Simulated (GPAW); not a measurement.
MoP:

```
CELL_PARAMETERS angstrom
3.22300 0.00000 0.00000
-1.61150 2.79120 0.00000
0.00000 0.00000 3.19100
ATOMIC_POSITIONS crystal
Mo 0.00000 0.00000 0.00000
P 0.33333 0.66667 0.50000
```

| Item | Value |
| --- | --- |
| Program | GPAW 26.7.0 |
| Task | relaxation of cell and atoms |
| Functional | PBE |
| Dispersion | D3(BJ) |
| Potentials or basis | GPAW PAW data sets (gpaw-data 1.2.1) |
| Cutoff | 600 eV |
| Basis | pw |
| k mesh | 7 × 7 × 6 |
| Occupations | fermi-dirac, width 0.05 eV |
| Spin | no spin polarisation |

At the start: pressure -4.2 GPa; volume 14.35 Å³/atom.

Question: Where does the relaxation end?

Answer: Over 9 steps the energy falls by 3.4 meV/atom and the volume is 14.10 Å³/atom (-1.8 %); space group P-6m2 (No. 187, to 0.05 Å).

The path:
```tsv
step	energy change (eV)	largest force (eV/Å)	pressure (GPa)	volume (Å³)
1	0.0000	0.0000	-4.22	28.71
2	-0.0037	0.0000	-2.93	28.54
3	-0.0067	0.0000	-0.67	28.27
4	-0.0055	0.0000	1.91	27.98
5	-0.0057	0.0000	1.76	27.99
6	-0.0061	0.0000	1.45	28.03
7	-0.0065	0.0000	1.03	28.08
8	-0.0068	0.0000	0.53	28.13
9	-0.0069	0.0000	-0.01	28.19
```

Final structure:
```yaml
crystal:
  lattice:
    - [3.20529, 0.00000, 0.00000]
    - [-1.60265, 2.77586, 0.00000]
    - [0.00000, 0.00000, 3.16873]
  atoms:
    - { symbol: Mo, position: [0.00000, 0.00000, 0.00000] }
    - { symbol: P, position: [0.33333, 0.66667, 0.50000] }
```

Caveat: the real-space grid changes only in steps as the cell moves; pairwise dispersion overbinds metals, which lowers pressure and volume.

Time and hardware: a run of the PBE+D3(BJ) cell relaxation behind this (2 atoms in its input) needed 60 s (wall time) on one thread of Arm Neoverse V2. The host was shared, so the time is rough.
